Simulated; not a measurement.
# Cs2Se: a trial structure relaxed

Aim: relax Cs2Se from this start, structure listed in a database for this formula (Pnma, No. 62), and see where it ends.

Method: DFT PBE, scalar-relativistic, plane waves, PAW.

## (1) The structure to begin with

It takes space group Pnma (No. 62, orthorhombic). The conventional cell has a = 8.964 Å, b = 5.543 Å, c = 10.890 Å, α = 90.00°, β = 90.00°, γ = 90.00°. Cs (site symmetry m) is surrounded by 5 Se at 3.66 to 4.17 Å and 5 Cs at 4.19 to 4.33 Å. Cs (site symmetry m) has 4 Se at 3.54 to 3.61 Å as nearest neighbours. Around Se (site symmetry m) lie 9 Cs at 3.54 to 4.17 Å.

Structure file:

```
Cs Se
1.0
     8.96443    0.00000    0.00000
     0.00000    5.54346    0.00000
     0.00000    0.00000   10.89024
Cs Se
8 4
Direct
  0.02595 0.25000 0.82825
  0.52595 0.25000 0.67175
  0.97405 0.75000 0.17175
  0.47405 0.75000 0.32825
  0.14512 0.25000 0.42645
  0.64512 0.25000 0.07355
  0.85488 0.75000 0.57355
  0.35488 0.75000 0.92645
  0.24522 0.25000 0.11227
  0.74522 0.25000 0.38773
  0.75478 0.75000 0.88773
  0.25478 0.75000 0.61227
```

## (2) Probe: one point at the start

input.yaml reads:

```yaml
crystal:
  lattice:
    - [8.96443388, 0.0, 0.0]
    - [0.0, 5.54345983, 0.0]
    - [0.0, 0.0, 10.89023568]
  atoms:
    - { symbol: Cs, position: [0.02594722, 0.25, 0.82824615] }
    - { symbol: Cs, position: [0.52594722, 0.25, 0.67175385] }
    - { symbol: Cs, position: [0.97405278, 0.75, 0.17175385] }
    - { symbol: Cs, position: [0.47405278, 0.75, 0.32824615] }
    - { symbol: Cs, position: [0.1451203, 0.25, 0.42644728] }
    - { symbol: Cs, position: [0.6451203, 0.25, 0.07355272] }
    - { symbol: Cs, position: [0.8548797, 0.75, 0.57355272] }
    - { symbol: Cs, position: [0.3548797, 0.75, 0.92644728] }
    - { symbol: Se, position: [0.24521977, 0.25, 0.11226708] }
    - { symbol: Se, position: [0.74521977, 0.25, 0.38773292] }
    - { symbol: Se, position: [0.75478023, 0.75, 0.88773292] }
    - { symbol: Se, position: [0.25478023, 0.75, 0.61226708] }
basis:
  ecutwfc: 420
kpoints:
  mp_grid: { grid: [2, 4, 2] }
hamiltonian:
  xc: pbe
scf:
  occupations: { method: gaussian, width: 0.1 }
  lower_state_search: "off"
output:
  forces: true
  stress: true
  eigenvalues: true
```

Run with:

```sh
dft run input.yaml --threads 1 --pin off --max-ram 2560MiB --backend cpu --events-out ev --progress --plain --runs-dir out
```

Output, cut to the lines that bear on the results:

```text
[...]
SCF converged after 7 iterations
Free energy (F): -67255.155380 eV
[...]
E sigma→0 (E₀):  -67255.155380 eV
Fermi energy:    5.817318 eV
[...]
--- Forces (eV/Å), atoms counted from 1 ---
  atom   1  Cs    -0.00557396     0.00000000     0.01680583
  atom   2  Cs    -0.00557396     0.00000000    -0.01680583
  atom   3  Cs     0.00557396     0.00000000    -0.01680583
  atom   4  Cs     0.00557396     0.00000000     0.01680583
  atom   5  Cs     0.00885005     0.00000000    -0.00032934
  atom   6  Cs     0.00885005    -0.00000000     0.00032934
  atom   7  Cs    -0.00885005    -0.00000000     0.00032934
  atom   8  Cs    -0.00885005     0.00000000    -0.00032934
[...]
--- Stress (GPa, compression-positive) ---
        0.408502       0.000000       0.000000
        0.000000       0.340619       0.000000
        0.000000       0.000000       0.298254
  P = ⅓ Tr σ = 0.3491 GPa (3.491 kbar)
--- Band table (eV; the first three rows and the last of 12) ---
[...]
```

It took 16 s on 1 thread of Intel Xeon 6975P-C (Granite Rapids), shared host; peak memory 0.9 GiB.

From the probe: pressure 0.3 GPa, largest force 0.02 eV/Å, gap on this mesh 1.90 eV. By this gap the next run takes a mesh of 4×6×4 and a smearing of 0.02 eV.

(Continued in part 2 of 3.)
